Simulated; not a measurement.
## In2Pt (Fm-3m): electronic heat capacity and spin susceptibility from the density of states

These are results of DFT PBE, scalar-relativistic, plane waves, PAW, not measurements.

Cutoff 420 eV; k points 12×12×12 on the computed 3-atom cell (Γ-centred); Gaussian smearing, width 0.10 eV; no spin polarisation.

Relaxed cell: Fm-3m, a = 6.477 Å, b = 6.477 Å, c = 6.477 Å, α = 90.00°, β = 90.00°, γ = 90.00°, 3 atoms in the primitive cell. Whether it is the stable form of this composition wasn't checked.

The density of states at the Fermi level is 1.218 states/eV in the cell of 3 atoms (1 formula unit; both spins, tetrahedra on a 18×18×18 mesh).

**Question.** What Sommerfeld coefficient and Pauli susceptibility does this give?

**Answer.** Per formula unit N(E_F) = 1.218 states/eV. γ = (π²/3) k_B² N(E_F) N_A = 2.357 mJ/(mol K²) per state/eV, so γ = 2.9 mJ/(mol K²), a mole of formula units. χ_P = μ_B² N(E_F) N_A = 3.23×10⁻⁵ emu/mol per state/eV gives 3.9×10⁻⁵ emu/mol. This is the bare band result: a measured γ of the same phase is as a rule larger by a factor 1 + λ from phonons and spin fluctuations, the spin part of χ is larger by the Stoner factor, and a measured χ also holds orbital and core terms. N(E_F) at one energy is sensitive to the mesh where the density of states has sharp peaks.

Spin-orbit coupling is left out, which matters for the bands of heavy elements.

Time and hardware: a run of the PBE single point behind this (3 atoms in its input) took 38 s on one thread of Arm Neoverse V2. Launch command: `dft run input.yaml --threads 1 --pin off --max-ram 2560MiB --backend cpu --events-out ev --progress --plain --runs-dir out`. The host was shared, and the program was a development build.
